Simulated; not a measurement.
Method: DFT PBE, scalar-relativistic, plane waves, PAW. All cells share a 420 eV cutoff and Γ-centred k meshes spaced at most about 0.3 Å⁻¹ (about 0.25 or finer for metals, 2π included). Spin is collinear in cells that carry moments; the others ran without spin or lost their moments.

Temperature and zero-point effects are left out.

Question: Which of these relaxed structures of VAs₂ is the lowest in energy?
A.
(no moments)
```
CELL_PARAMETERS angstrom
3.14441 0.00000 0.00000
0.00000 3.14441 0.00000
0.00000 0.00000 9.72499
ATOMIC_POSITIONS crystal
V 0.50000 0.50000 0.35056
V 0.50000 0.50000 0.64945
As 0.00000 0.00000 0.79458
As 0.00000 0.00000 0.20541
As 0.00000 0.00000 0.50000
As 0.50000 0.50000 0.00000
```

B.
(no moments)
```
CELL_PARAMETERS angstrom
6.15226 0.00000 0.00000
0.00000 6.15226 0.00000
0.00000 0.00000 3.11423
ATOMIC_POSITIONS crystal
V 0.00000 0.00000 0.00000
V 0.50000 0.50000 0.50000
As 0.28608 0.28608 0.00000
As 0.71391 0.71391 0.00000
As 0.78609 0.21391 0.50000
As 0.21391 0.78609 0.50000
```

C.
(parallel moments up to 0.4 μB)
```
CELL_PARAMETERS angstrom
3.12973 0.00000 0.00000
0.00000 3.12973 0.00000
0.00000 0.00000 5.36063
ATOMIC_POSITIONS crystal
V 0.00000 0.00000 0.00000
As 0.50000 0.50000 0.26025
As 0.50000 0.50000 0.73975
```

Answer: C. The next of these, B, lies 34 meV/atom higher. Forms: C P4/mmm; B rutile type, P4_2/mnm; A P4/mmm. Counting As atoms around V (those within 1.25 times the shortest such distance or 1.15 times the sum of covalent radii): C has V 8; B has V 6; A has V 8. C holds As–As pairs (shortest 2.57 Å) (bonds between like non-metal atoms; other contacts aren't counted). All come from invented guesses. The lowest form computed isn't among them: it has space group C2/m (No. 12), 16.2 Å³/atom, is reached from a Materials Project cell and lies 246 meV/atom below the best shown.

Another magnetic order may lie lower. Cells relaxed within their symmetry can be saddle points. Some structure types and database cells were kept out of the candidates from the start, so a known form may be missing.
